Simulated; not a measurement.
Input and command of a calculation (plane waves; scalar-relativistic PAW potentials unless the input names others):

```yaml
crystal:
  lattice:
    - [3.7871275076, 0.0, 0.0]
    - [0.0, 3.7871275076, 0.0]
    - [0.0, 0.0, 3.7871275076]
  atoms:
    - { symbol: Mn, position: [0.5, 0.0, 0.5], spin: 0.96 }
    - { symbol: Mn, position: [0.0, 0.5, 0.5], spin: 0.96 }
    - { symbol: Mn, position: [0.5, 0.5, 0.0], spin: 0.96 }
    - { symbol: Ge, position: [0.0, 0.0, 0.0] }
    - { symbol: C, position: [0.5, 0.5, 0.5] }
basis:
  ecutwfc: 420
kpoints:
  mp_grid: { grid: [14, 14, 14] }
hamiltonian:
  xc: pbe
scf:
  max_iter: 50
output:
  forces: true
  eigenvalues: true
  stress: true
magnetization:
  spin_polarized: true
```

```bash
dft run input.yaml --threads 1 --pin off --max-ram 2560MiB --backend cpu --events-out ev --progress --plain --runs-dir out
```

Question: What will the program do with this input?

Answer: The program refuses it, because of no occupation method (scf.occupations: {"method": "gaussian", "width": 0.15} → not typed). With the sound run's settings it is accepted.

Abridged log:
```
Error: YAML parse error: `scf.occupations.method` is required: fixed only where the cell keeps a band gap throughout the run, explicit beside scf.occupations.values (under evaluate: without them), else a smearing such as fermi_dirac (scf.occupations.width is optional; its entry in the input reference gives the default)
```